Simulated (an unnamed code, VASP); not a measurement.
# SrO in two plane-wave programs

Wanted: the spread between two codes on one cell, functional and k mesh. The cell is taken from a series of runs on this material, whose earlier steps may have relaxed, scaled, displaced or heated it; both programs get it as it stands.

Program: the unnamed code. Level of theory: plane waves, with VASP 6.6.1 beside it; BLYP. Results are calculated unless marked as measured.

## Step 1: Set-up

Symmetry: Fm-3m, No. 225, cubic system. Conventional cell: a = 5.161 Å, b = 5.161 Å, c = 5.161 Å, α = 90.00°, β = 90.00°, γ = 90.00°. Nearest to Sr lie 6 O at 2.58 Å. Nearest to O lie 6 Sr at 2.58 Å. Farther neighbours and most contacts between anions are not listed.

Coordinates:

```cif
data_structure
_symmetry_space_group_name_H-M 'Fm-3m'
_symmetry_Int_Tables_number 225
_cell_length_a 5.1613
_cell_length_b 5.1613
_cell_length_c 5.1613
_cell_angle_alpha 90.000
_cell_angle_beta 90.000
_cell_angle_gamma 90.000
_cell_volume 137.49
loop_
_atom_site_label
_atom_site_type_symbol
_atom_site_symmetry_multiplicity
_atom_site_Wyckoff_symbol
_atom_site_fract_x
_atom_site_fract_y
_atom_site_fract_z
_atom_site_occupancy
Sr1 Sr 4 a 0.00000 0.00000 0.00000 1
O1 O 4 b 0.50000 0.00000 0.00000 1
```

## Step 2: unnamed code: relaxation of cell and atoms, BLYP

The unnamed code runs on its default PAW (the set named soft_2) files.

The relaxed volume is the usual yardstick between codes: in a stiff, nearly cubic crystal its relative difference is about their pressure difference at one cell divided by the bulk modulus.

The input, input.yaml:

```yaml
crystal:
  lattice:
    - [0.0, 2.58066, 2.58066]
    - [2.58066, 0.0, 2.58066]
    - [2.58066, 2.58066, 0.0]
  atoms:
    - { symbol: Sr, position: [0.0, 0.0, 0.0] }
    - { symbol: O, position: [0.5, 0.5, 0.5] }
kpoints:
  mp_grid: { grid: [6, 6, 6] }
hamiltonian:
  xc: blyp
scf:
  occupations: { method: gaussian, width: 0.02 }
output:
  forces: true
  stress: true
  eigenvalues: true
relax:
  adjacent_minimum: "off"
  f_tol: 0.005
  max_steps: 60
  cell: { stress_tol: 0.03 }
```

On the command line:

```console
> dft run input.yaml --threads 4 --pin off --max-ram 8192MiB --backend cpu --events-out ev --progress --plain --runs-dir out
```

Numbers of over 12 decimals in the logs are rounded to 6 here.

Log:

```text
Engine: dft, x86_64-unknown-linux-gnu
Pseudopotentials: kind: paw
Pseudopotential: Sr, paw, valence charge 10, recommended cutoff 420 eV (normal), Sr.paw
Pseudopotential: O, paw, valence charge 6, recommended cutoff 420 eV (normal), O.paw
Functional definition: BLYP
  parameter beta = 0.0042
  parameter a = 0.04918
  parameter b = 0.132
  parameter c = 0.2533
  parameter d = 0.349
  exchange = b88_x(beta = beta)
  correlation = lyp_c(a = a, b = b, c = c, d = d)
Crystal: 2 atoms, lattice volume = 34.373 Å³
Basis set: ecut = 420 eV, 645 PW (Γ), exchange–correlation on 50×50×50 points (8 copies of the dense FFT grid, shifted against one another)
Bands: 12, of which v1, the nominal top of the filled ones, is band 8 counted from 1 (7 counted from 0)
Symmetry: 48 space group operations
Space group: Fm-3m (ITA 225), of the structure as read, at distance tolerance 3.3e-5 Å
k-points: 16 of 216
Non-local potential: Sr, projectors of the file, l = 0: 3, l = 1: 2, l = 2: 2
Non-local potential: O, projectors of the file, l = 0: 2, l = 1: 2, l = 2: 1
PAW form: soft (Blöchl's): semilocal exchange-correlation on the pseudo side does not see the compensation charge
PAW frozen core: Sr, regenerated for the run's functional, and the local potential with it (the file was generated under x = pbe(κ = 0.804, μ = 0.219515), c = pbe(β = 0.066725))
PAW frozen core: O, regenerated for the run's functional, and the local potential with it (the file was generated under x = pbe(κ = 0.804, μ = 0.219515), c = pbe(β = 0.066725))
PAW one-centre angular grid: Sr, 110 points (default); XC on 64 Gauss nodes
PAW one-centre angular grid: O, 110 points (default); XC on 64 Gauss nodes
Initial density: superposition of atomic densities (neutral atoms: chi_scale 0, normalization atom), corrected by the library's trained network
Initial wavefunctions: pseudopotential atomic-orbital guess
Functional: x = b88, c = lyp
SCF iter   1: F=—  HF=-4129.267271 eV  |F-HF|=—  |Δ(HF+E_count)|=         —  Δρ=1.70e-2  dr2=8.14e-2  ethr=1.77e-3  ⟨swp⟩=8.6  Hψ=1509  notcnv=0
preconditioner: auto → none  [insulator: Δε(μ)=3.703 eV  Ē_g=16.322 eV  σ=0.020 eV  W_gap=1.00  n_scr=8 (ndim 8)  ℏωp=23.7 eV  f_vac=0.000  D(μ)=0.00/eV (n_scr^D=0)  ε∞_Penn≈3.1]
SCF iter   2: F=—  HF=-4129.250313 eV  |F-HF|=—  |Δ(HF+E_count)|=   1.70e-2  Δρ=1.49e-3  dr2=5.80e-4  ethr=5.09e-4  ⟨swp⟩=2.4  Hψ=410  notcnv=0
SCF iter   3: F=—  HF=-4129.250395 eV  |F-HF|=—  |Δ(HF+E_count)|=   8.25e-5  Δρ=4.88e-4  dr2=5.59e-5  ethr=3.62e-6  ⟨swp⟩=2.6  Hψ=349  notcnv=0
SCF iter   4: F=—  HF=-4129.250466 eV  |F-HF|=—  |Δ(HF+E_count)|=   7.11e-5  Δρ=9.95e-5  dr2=2.06e-6  ethr=3.49e-7  ⟨swp⟩=2.7  Hψ=305  notcnv=0
iter 5 did not close the SCF: its close was put off for the readings that it lacked (scf_convergence_deferred on its scf_iter line)
SCF iter   5: F=-4129.250469 eV  HF=-4129.250469 eV  |F-HF|=1.57e-8  |Δ(HF+E_count)|=   2.76e-6  Δρ=6.59e-6  dr2=6.66e-9  ethr=1.29e-8  ⟨swp⟩=2.4  Hψ=307  notcnv=0
SCF iter   6: F=-4129.250469 eV  HF=-4129.250469 eV  |F-HF|=2.19e-10  |Δ(HF+E_count)|=   1.93e-8  Δρ=1.25e-6  dr2=3.98e-10  ethr=4.16e-11  ⟨swp⟩=2.7  Hψ=753  notcnv=0
SCF 1 converged in 6 iterations: F = -4129.250469 eV  dr2 = 3.98e-10
  greatest PAW one-centre occupation: 0.987 electrons in one spin orbital (limit 2), on the Sr atom at site 0 (counted from 0), in its partial waves of l = 0
relax step   1: F+E_penalty+E_count = -4129.25046913 eV  Δ(F+E_penalty+E_count) = +0.000e0 eV  max|allowed force component| = 2.012e-29 eV/Å  Δτ_max = 0.0000 Å  P = +4.507 GPa  Ω = 34.373 Å³  (6 SCF iters, dr2 threshold 1.00e-7 eV, accepted)
[...]
relax step   5: F+E_penalty+E_count = -4129.27400036 eV  Δ(F+E_penalty+E_count) = -5.473e-3 eV  max|allowed force component| = 1.049e-29 eV/Å  Δτ_max = 0.0000 Å  P = +0.230 GPa  Ω = 36.036 Å³  stress off target by 2.30e-1 GPa  SCF on the basis re-selected at this cell (its energy is not comparable with the rows above)  (6 SCF iters)
[...]
relax step   6: F+E_penalty+E_count = -4129.27383146 eV  Δ(F+E_penalty+E_count) = +1.689e-4 eV  max|allowed force component| = 9.959e-30 eV/Å  Δτ_max = 0.0000 Å  P = +0.018 GPa  Ω = 36.129 Å³  energy of the carried Pulay correction = -2.405e-4 eV  (6 SCF iters, dr2 threshold 1.33e-7 eV, accepted)
[...]
relax step   7: F+E_penalty+E_count = -4129.27402314 eV  Δ(F+E_penalty+E_count) = -1.917e-4 eV  max|allowed force component| = 6.689e-30 eV/Å  Δτ_max = 0.0000 Å  P = +0.023 GPa  Ω = 36.129 Å³  stress off target by 2.27e-2 GPa  SCF on the basis re-selected at this cell (its energy is not comparable with the rows above)  (6 SCF iters)
basis re-selected at this cell: Δ(F+E_penalty+E_count) = -1.917e-4 eV, ΔP = +0.005 GPa vs the last step (what re-selecting the basis moved, of the pressure what is left beyond the Pulay correction that the steps carried, after the strain that the cell walked since its last selection, with what the two solves' SCF thresholds leave and, on support functions, any second-order correction that the steps lacked; it is no m [...]
SCF converged after 6 iterations
Free energy (F): -4129.274023 eV
Harris-Foulkes:  -4129.274023 eV  (|F-HF|=0.00e0)
Internal energy: -4129.274023 eV  (E = F + TS)
E sigma→0 (E₀):  -4129.274023 eV
Fermi energy:    9.358886 eV
--- Per-component energies (eV) ---
  E_band       = -64.726554
  E_kinetic    = 421.916823
  E_local      = -897.175819  (includes V_loc(G=0)·N_el)
  E_nonlocal   = 252.110185
  E_hartree    = 245.022257
  E_xc         = -246.578343
  E_vxc        = -254.423699  (∫ρ·V_xc dr)
  E_paw        = -2869.742693  (= ΣΔE_a)
  E_vpaw       = -77.200995  (= ΣTr[D̂ρ^β])
  E_aug_tail   = 0.002439  (compensation charges beyond the density's cutoff)
  E_ewald      = -1034.906490
  E_core_change = 0.077617  (= ΣΔE_core)
  E_smearing   = -0.000000  (= −TS)
  E_closure    = 0.000000  (closes the sum)
  Σ components = -4129.274023   (vs F -4129.274023, Δ=0.00e0)
--- Forces (eV/Å), atoms counted from 1 ---
  atom   1  Sr    -0.00000000     0.00000000    -0.00000000
  atom   2  O      0.00000000    -0.00000000     0.00000000
  max |Σ_I F_I| component: 1.19e-29 eV/Å
--- Stress (GPa, compression-positive) ---
        0.022664      -0.000000      -0.000000
       -0.000000       0.022664      -0.000000
        0.000000      -0.000000       0.022664
  P = ⅓ Tr σ = 0.0227 GPa (0.227 kbar)
--- Band table (eV; the first three rows and the last of 16) ---
  k-point 0: bands = [... 4 lower, -6.6756, 7.6248, 7.6248, 7.6248, 11.4207, 13.7522, 13.7522, 13.7522]
  k-point 1: bands = [... 4 lower, -6.1368, 6.9644, 7.3412, 7.3412, 12.5133, 13.5911, 14.2389, 14.2389]
  k-point 2: bands = [... 4 lower, -5.6272, 6.0260, 6.8500, 6.8500, 13.7293, 14.6281, 15.4116, 15.4116]
  k-point 15: bands = [... 4 lower, -6.1856, 6.8211, 7.1422, 7.2856, 12.3460, 15.0465, 15.6909, 18.1410]
--- Relaxed structure (5 steps of the walk, 4 accepted, 2 SCFs on fresh bases) ---
  F+E_penalty+E_count = -4129.27402314 eV   max|allowed force component| = 6.689e-30 eV/Å   (the final SCF, on the basis selected at the relaxed cell)
  cell:  # Å, volume = 36.1285 Å³
    - [0, 2.623857, 2.623857]
    - [2.623857, 0, 2.623857]
    - [2.623857, 2.623857, 0]
  atoms:
    - { symbol: Sr, position: [0, 0, 0] }
    - { symbol: O, position: [0.5, 0.5, 0.5] }
```

Elapsed: 15 s, on 4 threads of Intel Xeon at 2.50GHz (Skylake/Cascade Lake), shared host; peak memory 0.32 GiB.

In the SCF lines HF is the Harris–Foulkes energy and dr2 the Hartree energy of the density residual, in eV; the loop may stop once dr2 is under the threshold and the program's other checks hold. Hψ counts applications of the Hamiltonian.

## Step 3: VASP: relaxation of cell and atoms, BLYP

The same cell, functional (in two slightly different forms), mesh and smearing now go to VASP, with its own data sets.

Lines of VASP's logs that name or quote its potential files are left out.

The input, INCAR:

```
PREC = Accurate ; ENCUT = 600
EDIFF = 1E-7 ; ISMEAR = 0
SIGMA = 0.02 ; LREAL = F
LASPH = T ; NELM = 80
ALGO = Normal ; ISIF = 3
LWAVE = F ; LCHARG = F
GGA = B5 ; ALDAX = 1.0
AGGAX = 1.0 ; AGGAC = 1.0
ALDAC = 0.0 ; IBRION = 2
NSW = 80 ; EDIFFG = -0.005
```

The input, POSCAR:

```
SrO
1.0
    0.0000000000      2.5806600000      2.5806600000
    2.5806600000      0.0000000000      2.5806600000
    2.5806600000      2.5806600000      0.0000000000
Sr O
1 1
Direct
    0.0000000000      0.0000000000      0.0000000000
    0.5000000000      0.5000000000      0.5000000000
```

The input, KPOINTS:

```
Automatic mesh
0
Gamma
  6 6 6
```

PAW data sets: Sr_sv and O (PBE family, release 64).

On the command line:

```console
> mpirun -np 1 vasp_std > vasp.out
```

Log:

```text
[banner, memory and clock lines left out]
POSCAR found type information on POSCAR SrO
 POSCAR found :  2 types and       2 ions
|                                                                             |
|                                                                             |
|     You enforced a specific xc type in the INCAR file but a different       |
|     [... a line on the potential file left out ...]
|     I HOPE YOU KNOW WHAT YOU ARE DOING!                                     |
|                                                                             |

 LDA part: xc-table for (Slater(with rela. corr.)+VWN5), standard interpolation
 POSCAR, INCAR and KPOINTS ok, starting setup
 FFT: planning ... GRIDC
 FFT: planning ... GRID_SOFT
 FFT: planning ... GRID
 WAVECAR not read
 entering main loop
N       E                     dE             d eps       ncg     rms          rms(c)
DAV:   1     0.859475300359E+02    0.85948E+02   -0.92850E+03   384   0.144E+03
DAV:   2    -0.963317061641E+01   -0.95581E+02   -0.85469E+02   508   0.268E+02
DAV:   3    -0.139868013105E+02   -0.43536E+01   -0.42981E+01   500   0.560E+01
DAV:   4    -0.141076042817E+02   -0.12080E+00   -0.12075E+00   544   0.827E+00
DAV:   5    -0.141095229583E+02   -0.19187E-02   -0.19187E-02   488   0.827E-01    0.158E+01
DAV:   6    -0.116144370655E+02    0.24951E+01   -0.12667E+01   440   0.263E+01    0.195E+01
DAV:   7    -0.114921005075E+02    0.12234E+00   -0.69316E-01   480   0.723E+00    0.115E+01
DAV:   8    -0.114719034231E+02    0.20197E-01   -0.17248E-01   396   0.432E+00    0.563E-01
DAV:   9    -0.114715614709E+02    0.34195E-03   -0.12366E-02   532   0.970E-01    0.209E-01
DAV:  10    -0.114720370147E+02   -0.47554E-03   -0.12247E-03   408   0.367E-01    0.895E-02
DAV:  11    -0.114720759182E+02   -0.38903E-04   -0.21328E-04   424   0.131E-01    0.315E-02
DAV:  12    -0.114720794932E+02   -0.35750E-05   -0.31948E-05   412   0.583E-02    0.732E-03
DAV:  13    -0.114720793609E+02    0.13224E-06   -0.37520E-06   448   0.212E-02    0.792E-03
DAV:  14    -0.114720792692E+02    0.91713E-07   -0.69014E-07   460   0.761E-03
   1 F= -.11472079E+02 E0= -.11472079E+02  d E =-.114721E+02
       N       E                     dE             d eps       ncg     rms          rms(c)
DAV:   1    -0.121434109375E+02   -0.67133E+00   -0.13896E+01   416   0.353E+01    0.670E+00
DAV:   2    -0.116347959393E+02    0.50861E+00   -0.27810E+00   440   0.140E+01    0.231E+00
DAV:   3    -0.115157713310E+02    0.11902E+00   -0.27463E-01   492   0.563E+00    0.282E+00
DAV:   4    -0.114907038235E+02    0.25068E-01   -0.12317E-01   580   0.260E+00    0.212E+00
DAV:   5    -0.114951611324E+02   -0.44573E-02   -0.94189E-03   592   0.685E-01    0.100E+00
DAV:   6    -0.114971352282E+02   -0.19741E-02   -0.14501E-02   604   0.715E-01    0.663E-02
DAV:   7    -0.114971293474E+02    0.58808E-05   -0.92078E-05   436   0.858E-02    0.401E-02
DAV:   8    -0.114971328024E+02   -0.34550E-05   -0.95233E-06   488   0.328E-02    0.585E-03
DAV:   9    -0.114971328550E+02   -0.52589E-07   -0.29998E-07   404   0.619E-03
   2 F= -.11497133E+02 E0= -.11497133E+02  d E =-.250536E-01
       N       E                     dE             d eps       ncg     rms          rms(c)
DAV:   1    -0.115545077676E+02   -0.57375E-01   -0.11318E+00   432   0.102E+01    0.223E+00
DAV:   2    -0.115118250277E+02    0.42683E-01   -0.21687E-01   412   0.394E+00    0.662E-01
DAV:   3    -0.115024041849E+02    0.94208E-02   -0.21218E-02   464   0.159E+00    0.453E-01
DAV:   4    -0.115006676889E+02    0.17365E-02   -0.15676E-02   584   0.926E-01    0.368E-01
DAV:   5    -0.115010721268E+02   -0.40444E-03   -0.55633E-04   452   0.265E-01    0.101E-01
DAV:   6    -0.115012076281E+02   -0.13550E-03   -0.56480E-04   648   0.165E-01    0.566E-02
DAV:   7    -0.115012297048E+02   -0.22077E-04   -0.28905E-05   616   0.369E-02    0.183E-02
DAV:   8    -0.115012291116E+02    0.59320E-06   -0.20178E-06   420   0.145E-02    0.357E-03
DAV:   9    -0.115012291002E+02    0.11462E-07   -0.40085E-07   496   0.546E-03
   3 F= -.11501229E+02 E0= -.11501229E+02  d E =-.291498E-01
[... lines that VASP prints between these steps are left out, but for these:]
 reached required accuracy - stopping structural energy minimisation
```

Hardware: 1 MPI rank of an x86-64 processor (model not recorded), shared host.

(Part 1 of 2 ends here.)

[Lines on the potential files, build, host, timing and source positions are cut from VASP's logs without a mark.]

[Logs are printed without paths, hosts, clocks, repeated set-up lines and the standing remarks that a program may print on its own settings, such as how far it seeks lower states.]

[Hosts, paths, dates, database ids (printed as entryN), source tags and the programs' standing remarks are cut or masked in the printed files.]

[VASP runs that did not converge can be left out without a line of their own.]
